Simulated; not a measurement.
Run this with the program through its Python package and show what comes out.

`edit_sr2ncl.py`:
```python
"""Editing single keys of the input for Sr2NCl."""

import dft

sr2ncl = (
    dft.Lattice.of((1.9443, 1.1225, 6.9659), (-1.9443, 1.1225, 6.9659), (0.0, -2.2451, 6.9659))
    .atom("Sr", (0.2308, 0.2308, 0.2308))
    .atom("Sr", (0.7692, 0.7692, 0.7692))
    .atom("N", (0.5, 0.5, 0.5))
    .atom("Cl", (0.0, 0.0, 0.0))
)

job = (
    sr2ncl.calculation()
    .kpoints(6, 6, 6, center="gamma")
    .occupations(dft.OccupationsMethod.FIXED)
    .pseudopotentials("paw")
    .functional("PBE", dispersion="D3(BJ)")
    .band_table()
)
typed = job.input()
rows = []
for value in [2, 6, 12]:
    edited = typed.set(dft.key.scf.n_extra_bands, value)
    r = dft.Session.from_dict(edited).plan().execute().report
    rows.append((value, r["free_energy_ev"], r["n_iterations"], len(r["eigenvalues_ev"][0]) if "eigenvalues_ev" in r else 0))
print("   extra bands            F eV      iterations    bands listed")
for row in rows:
    print(f"{str(row[0]):>14s}  {row[1]:14.5f}  {row[2]:14d}  {row[3]:14d}")
```

`python edit_sr2ncl.py` gives:
```text
DeckWarning: 8 symmetry operations that the atoms keep within the bar at which the run's group was sought (crystal.symmetry.tolerance 1.0e-5, or twice it) were not taken beside the 4 unitary ones [...]
DeckWarning: basis.ecutwfc = 420 eV, auto-derived from the records' recommended cutoffs: set by Sr (normal level)
   extra bands            F eV      iterations    bands listed
             2     -8558.65821               7              18
             6     -8558.65821               7              22
            12     -8558.65821               6              28
```
(Warnings from the package without file and line, shortened, repeats left out.)

Reading the output:
- Total energies depend on the potentials; only differences at equal settings carry meaning. A total without «per atom» is that of the cell as typed.
- The starting cell is as deposited in a crystallographic database; the results hold for this polymorph, which needn't be the stable one.
- Finished in 11 s on 1 thread of Intel(R) Xeon(R) 6975P-C (Granite Rapids) (shared host), peak memory 0.49 GiB.

(Lines on the test bed's own set-up are left out of the output.)
